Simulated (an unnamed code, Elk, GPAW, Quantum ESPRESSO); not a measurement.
## Fitting the LDA energy curve of BiTe

```
CELL_PARAMETERS angstrom
0.00000 3.23500 3.23500
3.23500 0.00000 3.23500
3.23500 3.23500 0.00000
ATOMIC_POSITIONS crystal
Bi 0.00000 0.00000 0.00000
Te 0.50000 0.50000 0.50000
```

The cell was scaled at fixed shape and fractions and run with Elk, all-electron APW+lo, large basis; LDA, k mesh 7 × 7 × 7 on the cell of 2 atoms, fermi-dirac occupations of 0.05 eV, no spin polarisation, no spin-orbit coupling. Energies are those that the program minimises, any entropy of the smearing included. For a metal such a mesh isn't converged to the digits shown.

| V (Å³/atom) | energy over the lowest row (meV/atom) |
| --- | --- |
| 31.8237 | 0.00 |
| 32.5008 | 0.17 |
| 33.1779 | 4.97 |
| 33.8550 | 14.03 |
| 34.5321 | 26.86 |
| 35.2092 | ? |
| 35.8863 | 62.11 |

Fit the third-order Birch-Murnaghan form, give V0, B0 and B′, and predict the energy left open.

With y = (V0/V)^(2/3), E = E0 + (9 V0 B0/16) [(y - 1)³ B′ + (y - 1)² (6 - 4y)]. Least squares through the rows shown give V0 = 32.1409 Å³/atom, E0 = -0.55 meV, B0 = 56.22 GPa (1 eV/Å³ = 160.218 GPa) and B′ = 4.45, with a largest miss of 0.03 meV. At V = 35.2092 the form with these constants gives 42.99 meV; the run gave 42.93 meV an atom. Other set-ups at this level, from all their volumes (Å³/atom, GPa): GPAW, the program's PAW data sets (release 1.2.1) made for this functional: V0 31.954, B0 56.41; the unnamed code, all-electron LAPW, scalar-relativistic: V0 32.114, B0 56.27; Quantum ESPRESSO, PseudoDojo 0.4.1 SR LDA standard: V0 32.131, B0 56.36.

Wall time with 2 atoms in the input: LDA equation of state in the unnamed code, 53 s on one thread, on Arm Neoverse V1 or Arm Neoverse V2. Time covers all that its run computed. The hosts were shared, and the unnamed code was a development build. Quantum ESPRESSO was version 7.5.
